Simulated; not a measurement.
MgZnO2 (R-3m) from a database of computed structures was relaxed with 5 functionals, cell and atoms free, the symmetry of the start kept (meshes: PBE 8×8×8, r2SCAN 8×8×8, PBEsol 8×8×8, LDA 8×8×8, HSE06 6×6×6). (Simulation; spin polarisation is off.)

The LDA result:
```yaml
crystal:
  lattice:
    - [1.48421, 0.85691, 4.80674]
    - [-1.48421, 0.85691, 4.80674]
    - [0.00000, -1.71382, 4.80674]
  atoms:
    - { symbol: Mg, position: [0.00000, 0.00000, 0.00000] }
    - { symbol: Zn, position: [0.50000, 0.50000, 0.50000] }
    - { symbol: O, position: [0.25205, 0.25205, 0.25205] }
    - { symbol: O, position: [0.74795, 0.74795, 0.74795] }
```

It is trigonal, R-3m (No. 166); a = 2.968 Å, c = 14.420 Å in the conventional setting, 9.17 Å³ an atom. Mg is surrounded by 6 O at 2.08 Å; Zn is surrounded by 6 O at 2.11 Å; O is surrounded by 3 Mg at 2.08 Å and 3 Zn at 2.11 Å.

Q: What lattice does PBE give?

A: a = 3.042 Å, c = 14.805 Å; the volume differs by +7.8 % from LDA's. Mg is surrounded by 6 O at 2.12 Å; Zn is surrounded by 6 O at 2.17 Å; O is surrounded by 3 Mg at 2.12 Å and 3 Zn at 2.17 Å.

Q: What lattice does r2SCAN give?

A: a = 3.001 Å, c = 14.625 Å; the volume differs by +3.6 % from LDA's. Around Mg lie 6 O at 2.10 Å; around Zn lie 6 O at 2.14 Å; around O lie 3 Mg at 2.10 Å and 3 Zn at 2.14 Å.

Q: Held at the r2SCAN cell, what mean stress do LDA and PBE find, and does its sign point to their own minimum?

A: Yes. LDA -6.31 GPa, and its relaxed volume is -3.5 % from r2SCAN's; PBE +6.77 GPa, and its relaxed volume is +4.0 % from r2SCAN's. Compression counts positive, so a positive stress asks for a larger cell.

Wall times with 4 atoms in the input: LDA single point, 2.7 s; PBE relaxation, 3.1 s; PBE band structure, 3.4 s; LDA relaxation, 8.1 s; PBEsol relaxation, 8.5 s; r2SCAN relaxation, 19 s; HSE06 relaxation, 87 s. They ran on 2 threads of AMD EPYC 9R45 (Zen 5) or Arm Neoverse V2. Launch command: `dft run input.yaml --threads 2 --pin off --max-ram 2211MiB --backend cpu --events-out ev --progress --plain --runs-dir out`. This isn't a like-for-like benchmark. The hosts were shared with other jobs. The program was a development build.
